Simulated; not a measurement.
ZrAl3, space group Pm-3m: an equation of state with a fit, run with an electronic-structure code, Python API.

Script `eos_zral3.py`:
```python
"""Equation of state of ZrAl3."""

import warnings

import dft
import numpy as np

FILLING = "fermi_dirac"
SIGMA = 0.1
SCF_TOL = 1e-07
CUTOFF = 500
KGRID = (6, 6, 6)

vectors0 = np.array([
    [4.08195981, 0.0, 0.0],
    [0.0, 4.08195981, 0.0],
    [0.0, 0.0, 4.08195981],
])
sites = [
    ("Zr", [0.0, 0.0, 0.0]),
    ("Al", [0.0, 0.5, 0.5]),
    ("Al", [0.5, 0.0, 0.5]),
    ("Al", [0.5, 0.5, 0.0]),
]


def build(cell):
    crystal = dft.Crystal(lattice=dft.Lattice.of(cell))
    for symbol, position in sites:
        crystal = crystal.atom(symbol, position)
    return crystal

warnings.simplefilter("ignore", dft.DeckWarning)

# uniform scaling of the cell
volumes, energies = [], []
for scale in np.linspace(0.94, 1.06, 7):
    cell = vectors0 * scale ** (1 / 3)
    model = build(cell).calculation()
    model = model.functional(dft.Functional.LDA)
    model = model.occupations(FILLING, width=SIGMA)
    model = model.scf(tolerance=SCF_TOL).basis(CUTOFF)
    model = model.kpoints(*KGRID)
    r = model.run(threads=1, backend="cpu").report
    volumes.append(abs(np.linalg.det(cell)) / len(sites))
    energies.append(r["free_energy_ev"] / len(sites))
    print(f"V = {volumes[-1]:8.4f} A^3/atom  F = {energies[-1]:.5f} eV/atom")

# third-order Birch-Murnaghan: a cubic in V^(-2/3)
x = np.array(volumes) ** (-2 / 3)
poly = np.polynomial.Polynomial.fit(x, energies, 3).convert()
roots = poly.deriv().roots()
x0 = min((r.real for r in roots if abs(r.imag) < 1e-9 and poly.deriv(2)(r.real) > 0), key=lambda r: abs(r - x.mean()))
v0 = x0 ** -1.5
b0 = 4 / 9 * poly.deriv(2)(x0) * v0 ** (-7 / 3) * 160.21766
b1 = 4 + 2 / 3 * x0 * poly.deriv(3)(x0) / poly.deriv(2)(x0)
print(f"V0 = {v0:.4f} A^3/atom, B0 = {b0:.1f} GPa, dB/dP = {b1:.2f}")
```

Its results, one of them left out:

| V (Å³/atom) | F less the lowest row shown (meV/atom) |
| --- | --- |
| 15.984 | 5.09 |
| 16.324 | 0.00 |
| 16.664 | 0.12 |
| 17.004 | 4.92 |
| 17.344 | 13.94 |
| 17.684 | ? |
| 18.024 | 42.94 |

What is the missing energy at 17.684 Å³ an atom?

A third-order Birch-Murnaghan fit, E = E0 + (9 V0 B0 / 16) [(t - 1)³ B' + (t - 1)² (6 - 4t)] with t = (V0/V)^(2/3), through the 6 rows shown gives V0 = 16.484 Å³, B0 = 113.1 GPa, B' = 4.19 and E0 = -0.56 meV. At V = 17.684 Å³, t = 0.95423, and the fit interpolates to 26.74 meV. The run gave 26.75 meV, a miss of 0.01 meV.

What to keep in mind:
- For a metal this k-point mesh is coarse: on a finer one energies can move by several to tens of meV an atom and pressures by half a GPa or more, differences at one mesh by less.
- This cell is a computed structure, which may not be the phase found in nature.
- It ran for 8.6 s on 1 thread of Arm Neoverse V2, with other jobs on the host, peak memory 0.4 GiB.
